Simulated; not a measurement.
How far is PAW off for SrSn$_{2}$As$_{2}$?

```
Sr Sn As
1.0
     2.10200    1.21359    8.90867
    -2.10200    1.21359    8.90867
     0.00000   -2.42718    8.90867
Sr Sn As
1 2 2
Direct
  0.00000 0.00000 0.00000
  0.20860 0.20860 0.20860
  0.79140 0.79140 0.79140
  0.40736 0.40736 0.40736
  0.59264 0.59264 0.59264
```

Atoms are numbered in the order listed.

The cell is COD entry 1008735, as deposited and not checked against the literature; nothing was relaxed.

Spin–orbit coupling is left out, though it moves levels of the heavy atoms by tenths of an eV or more.

Levels of theory: DFT, PBE, PAW with the program's default frozen-core files, scalar-relativistic; DFT, PBE, all-electron LAPW, scalar-relativistic.

For PAW: a Γ-centred 8×8×8 k mesh, Fermi–Dirac smearing of 0.03 eV, cutoff 420 eV, no spin polarisation. LAPW targets a basis error of 0.5 meV/atom. The runs share mesh, smearing and spin set-up. Plane-wave (PAW) pressures include the program's estimate of the Pulay term.

Stress and pressure are positive in compression.

Levels count from the top of the valence band.

PAW results:

| quantity | PAW |
| --- | --- |
| pressure (GPa) | 2.46 |
| stress xx (GPa) | 2.67 |
| stress zz (GPa) | 2.05 |
| force on Sn2, z (eV/Å) | -0.070 |
| force on As4, z (eV/Å) | -0.158 |
| band gap (eV) | 0.091 |
| highest filled level at H2 (eV) | -2.288 |
| lowest empty level at H2 (eV) | 1.204 |
| highest filled level at Γ (eV) | 0.000 |
| lowest empty level at Γ (eV) | 0.116 |
| highest filled level at S0 (eV) | -2.226 |
| lowest empty level at S0 (eV) | 1.109 |

(1) What does full-potential LAPW give for the same quantities?

Results:

(1) 
```
                       quantity    LAPW
                 pressure (GPa)    2.46
                stress xx (GPa)    2.66
                stress zz (GPa)    2.04
         force on Sn2, z (eV/Å)  -0.070
         force on As4, z (eV/Å)  -0.157
                  band gap (eV)   0.091
highest filled level at H2 (eV)  -2.290
  lowest empty level at H2 (eV)   1.203
 highest filled level at Γ (eV)   0.000
   lowest empty level at Γ (eV)   0.116
highest filled level at S0 (eV)  -2.227
  lowest empty level at S0 (eV)   1.108
```

Timing: of two timed runs behind this (inputs of 5 atoms), the shorter took 38 s of wall time and the longer 1.9 min, on 2 threads (processor not recorded). The program was a development build.
